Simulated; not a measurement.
# SrAlGe (P-6m2): reference runs

How does SrAlGe come out in PBE? The cell is run as given and disturbed.

Program: an electronic-structure code. These are calculated values, not measurements. Logs are shortened: lines on timing, memory, paths and dates and some standing lists are left out, and cuts for length are marked.

## (1) Starting point

It takes space group P-6m2 (No. 187, hexagonal). Conventional cell: a = 4.297 Å, b = 4.297 Å, c = 4.779 Å, α = 90.00°, β = 90.00°, γ = 120.00°. Sr (site symmetry -6m2) has 6 Ge at 3.44 Å and 6 Al at 3.44 Å as nearest neighbours. Ge (site symmetry -6m2) has 3 Al at 2.48 Å as nearest neighbours. Al (site symmetry -6m2) has 3 Ge at 2.48 Å as nearest neighbours.

The cell comes from a database or a generator and needn't be the stable form of this composition.

## (2) Single point, PBE

Input file input.yaml:

```yaml
crystal:
  lattice:
    - [4.2965194819, 0.0, 0.0]
    - [-2.148259741, 3.7208950192, 0.0]
    - [0.0, 0.0, 4.77902219]
  atoms:
    - { symbol: Sr, position: [0.0, 0.0, 0.0] }
    - { symbol: Ge, position: [0.3333333333, 0.6666666667, 0.5] }
    - { symbol: Al, position: [0.6666666667, 0.3333333333, 0.5] }
hamiltonian:
  xc: pbe
  pseudopotentials: { kind: paw }
kpoints:
  mp_grid: { grid: [7, 7, 6] }
scf:
  occupations: { method: fermi_dirac, width: 0.05 }
output:
  forces: true
  stress: true
  eigenvalues: true
```

Potentials or basis: built-in PAW.

Command:

```bash
dft run input.yaml --threads 2 --pin off --max-ram 5120MiB --backend cpu --events-out ev --progress --plain --runs-dir out
```

What it wrote:

```text
Warning: RAYON_NUM_THREADS=2 ignored (pool sized by the plan → 2); use --threads N
Engine: dft, x86_64-unknown-linux-gnu
Pseudopotentials: kind: paw
Pseudopotential: Sr, paw, valence charge 10, recommended cutoff 420 eV (normal), Sr.paw
Pseudopotential: Ge, paw, valence charge 14, recommended cutoff 420 eV (normal), Ge.paw
Pseudopotential: Al, paw, valence charge 3, recommended cutoff 420 eV (normal), Al.paw
Functional definition: PBE
  parameter kappa = 0.804
  parameter beta = 0.06672455060314922
  exchange = pbe_x(kappa = kappa, mu = beta*pi^2/3)
  correlation = pbe_c(beta = beta)
Crystal: 3 atoms, lattice volume = 76.402 Å³
Basis set: ecut = 420 eV, 1485 PW (Γ), exchange–correlation on 60×60×64 points (8 copies of the dense FFT grid, shifted against one another)
Bands: 18, of which v1, the nominal top of the filled ones, is band 14 counted from 1 (13 counted from 0)
Symmetry: 12 space group operations
Space group: P-6m2 (ITA 187), of the structure as read, at distance tolerance 4.2e-5 Å
k-points: 32 of 294 (time reversal used)
Non-local potential: Sr, projectors of the file, l = 0: 3, l = 1: 2, l = 2: 2
Non-local potential: Ge, projectors of the file, l = 0: 2, l = 1: 2, l = 2: 3, l = 3: 1
Non-local potential: Al, projectors of the file, l = 0: 2, l = 1: 2, l = 2: 1
PAW form: soft (Blöchl's): semilocal exchange-correlation on the pseudo side does not see the compensation charge
PAW one-centre angular grid: Sr, 110 points (default); XC on 64 Gauss nodes
PAW one-centre angular grid: Ge, 590 points (default); XC on 64 Gauss nodes
PAW one-centre angular grid: Al, 110 points (default); XC on 64 Gauss nodes
Initial density: superposition of atomic densities (neutral atoms: chi_scale 0, normalization atom), corrected by the library's trained network
Initial wavefunctions: pseudopotential atomic-orbital guess
Functional: x = pbe(κ = 0.804, μ = 0.2195149727645171), c = pbe(β = 0.06672455060314922)
SCF iter   1: F=—  HF=-8378.131630 eV  |F-HF|=—  |Δ(HF+E_count)|=         —  Δρ=3.39e-3  dr2=2.76e-2  ethr=1.77e-3  ⟨swp⟩=7.6  Hψ=3514  notcnv=0
preconditioner: auto → Resta (q_TF=auto, 2.294 Å⁻¹)  ε∞=4.5  [insulator: Δε(μ)=0.127 eV  Ē_g=6.850 eV  σ=0.050 eV  W_gap=0.52  n_scr=20 (ndim 8)  ℏωp=12.7 eV  f_vac=0.000  D(μ)=0.89/eV (n_scr^D=2)  ε∞_Penn≈4.5]
SCF iter   2: F=—  HF=-8378.125434 eV  |F-HF|=—  |Δ(HF+E_count)|=   6.20e-3  Δρ=1.83e-3  dr2=8.26e-3  ethr=1.02e-4  ⟨swp⟩=1.9  Hψ=954  notcnv=0
SCF iter   3: F=—  HF=-8378.123339 eV  |F-HF|=—  |Δ(HF+E_count)|=   2.09e-3  Δρ=4.03e-4  dr2=1.76e-4  ethr=3.06e-5  ⟨swp⟩=2.1  Hψ=836  notcnv=0
SCF iter   4: F=—  HF=-8378.123335 eV  |F-HF|=—  |Δ(HF+E_count)|=   4.07e-6  Δρ=1.39e-4  dr2=2.59e-5  ethr=6.51e-7  ⟨swp⟩=2.1  Hψ=757  notcnv=0
SCF iter   5: F=—  HF=-8378.123301 eV  |F-HF|=—  |Δ(HF+E_count)|=   3.46e-5  Δρ=6.32e-5  dr2=2.57e-6  ethr=9.60e-8  ⟨swp⟩=2.0  Hψ=977  notcnv=0
SCF iter   6: F=—  HF=-8378.123298 eV  |F-HF|=—  |Δ(HF+E_count)|=   2.42e-6  Δρ=1.62e-5  dr2=2.45e-7  ethr=9.53e-9  ⟨swp⟩=2.0  Hψ=973  notcnv=0
SCF iter   7: F=-8378.123298 eV  HF=-8378.123298 eV  |F-HF|=2.67e-9  |Δ(HF+E_count)|=   5.92e-8  Δρ=2.81e-6  dr2=6.62e-9  ethr=3.70e-10  ⟨swp⟩=6.6  Hψ=2748  notcnv=0
SCF 1 converged in 7 iterations: F = -8378.123298 eV  dr2 = 6.62e-9
SCF converged after 7 iterations
Free energy (F): -8378.123298 eV
Harris-Foulkes:  -8378.123298 eV  (|F-HF|=2.67e-9)
Internal energy: -8378.114570 eV  (E = F + TS)
E sigma→0 (E₀):  -8378.118934 eV
Entropy (-TS):   -0.008728 eV (-2.909 meV/atom)
Fermi energy:    8.020289 eV
--- Per-component energies (eV) ---
  E_band       = -240.170764
  E_kinetic    = 379.235717
  E_local      = -3332.463075  (includes V_loc(G=0)·N_el)
  E_nonlocal   = 630.613360
  E_hartree    = 1347.792767
  E_xc         = -288.435067
  E_vxc        = -255.434072  (∫ρ·V_xc dr)
  E_paw        = -5182.130782  (= ΣΔE_a)
  E_vpaw       = -357.709490  (= ΣTr[D̂ρ^β])
  E_aug_tail   = 0.000290  (compensation charges beyond the density's cutoff)
  E_ewald      = -1932.727779
  E_smearing   = -0.008728  (= −TS)
  E_closure    = -0.000000  (closes the sum)
  Σ components = -8378.123298   (vs F -8378.123298, Δ=0.00e0)
--- Forces (eV/Å), atoms counted from 1 ---
  atom   1  Sr    -0.00000000    -0.00000000     0.00000000
  atom   2  Ge     0.00000000    -0.00000000     0.00000000
  atom   3  Al     0.00000000     0.00000000    -0.00000000
  max |Σ_I F_I| component: 3.70e-17 eV/Å
--- Stress (GPa, compression-positive) ---
        1.093500      -0.000000       0.000000
        0.000000       1.093500       0.000000
        0.000000       0.000000       0.152773
  P = ⅓ Tr σ = 0.7799 GPa (7.799 kbar)
--- Band table (eV; the first three rows and the last of 32) ---
  k-point 0: bands = ["-27.4386", "-16.3005", "-16.3005", "-16.2695", "-16.2629", "-16.2629", "-9.5426", "-9.3950", "-9.3950", "-2.2752", "6.2743", "6.6905", "6.6905", "7.3652", "8.5518", "10.6624", "10.6624", "12.1720"]
  k-point 1: bands = ["-27.4382", "-16.3005", "-16.3005", "-16.2694", "-16.2630", "-16.2630", "-9.5643", "-9.3938", "-9.3938", "-2.1612", "5.2891", "6.7671", "6.7671", "8.0886", "9.0513", "10.1551", "10.1551", "11.9002"]
  k-point 2: bands = ["-27.4375", "-16.3005", "-16.3005", "-16.2691", "-16.2631", "-16.2631", "-9.6070", "-9.3913", "-9.3913", "-1.9144", "4.2409", "6.9373", "6.9373", "8.5210", "9.6320", "9.6320", "10.3517", "11.0179"]
  k-point 31: bands = ["-27.4269", "-16.2998", "-16.2982", "-16.2663", "-16.2644", "-16.2636", "-9.5605", "-9.5241", "-9.4801", "-0.6410", "2.2812", "4.6142", "6.2097", "7.2050", "10.5718", "11.2503", "12.3762", "12.8066"]
```

Run time: 3.1 s. Hardware: 2 threads of Intel Xeon at 2.70GHz, shared host; peak memory 0.4 GiB.

What came out:

```
Free energy            : -8378.1233 eV
Pressure               : 0.8 GPa
Band gap on the k mesh : none (metal or under the smearing width)
```

Levels at points of the mesh, in eV from the Fermi level:
| k point | band 10 | band 11 | band 12 | band 13 | band 14 | band 15 | band 16 | band 17 |
| --- | --- | --- | --- | --- | --- | --- | --- | --- |
| (0.00, 0.00, 0.00) | -10.30 | -1.75 | -1.33 | -1.33 | -0.66 | 0.53 | 2.64 | 2.64 |
| (0.00, 0.00, -0.50) | -9.80 | -4.19 | -0.99 | -0.99 | 0.68 | 1.45 | 1.45 | 2.60 |

## (3) Single point, PBE (atoms moved at random, drawn with an rms of 0.05 Å)

input.yaml: that of step 2 with these lines changed.

```diff
@@ -6,5 +6,5 @@
   atoms:
-    - { symbol: Sr, position: [0.0, 0.0, 0.0] }
-    - { symbol: Ge, position: [0.3333333333, 0.6666666667, 0.5] }
-    - { symbol: Al, position: [0.6666666667, 0.3333333333, 0.5] }
+    - { symbol: Sr, position: [0.000966, -0.006325, -0.000466] }
+    - { symbol: Ge, position: [0.330069, 0.670456, 0.507292] }
+    - { symbol: Al, position: [0.653238, 0.3187, 0.500087] }
 hamiltonian:
```

Potentials or basis: built-in PAW.

Command:

```bash
dft run input.yaml --threads 2 --pin off --max-ram 5120MiB --backend cpu --events-out ev --progress --plain --runs-dir out
```

It took 15 s on 2 threads of Intel Xeon at 2.70GHz, shared host; peak memory 0.53 GiB.

The run converged. Its results:

```
Free energy            : -8378.0978 eV
Pressure               : 0.9 GPa
Largest force          : 0.677 eV/Å
Band gap on the k mesh : none (metal or under the smearing width)
```

Forces on the atoms (eV/Å):
```
Sr  -0.118 -0.004  0.068
Ge   0.019 -0.665 -0.035
Al   0.099  0.669 -0.033
```

Stress tensor (GPa, compression positive):
```
 0.20  0.09 -0.02
 0.09  2.34 -0.03
-0.02 -0.03  0.18
```

Levels at points of the mesh, in eV from the Fermi level:
| k point | band 12 | band 13 | band 14 | band 15 | band 16 | band 17 |
| --- | --- | --- | --- | --- | --- | --- |
| (0.00, 0.00, 0.00) | -1.48 | -1.18 | -0.65 | 0.53 | 2.46 | 2.82 |
| (0.00, 0.00, -0.50) | -1.14 | -0.84 | 0.68 | 1.34 | 1.57 | 2.57 |
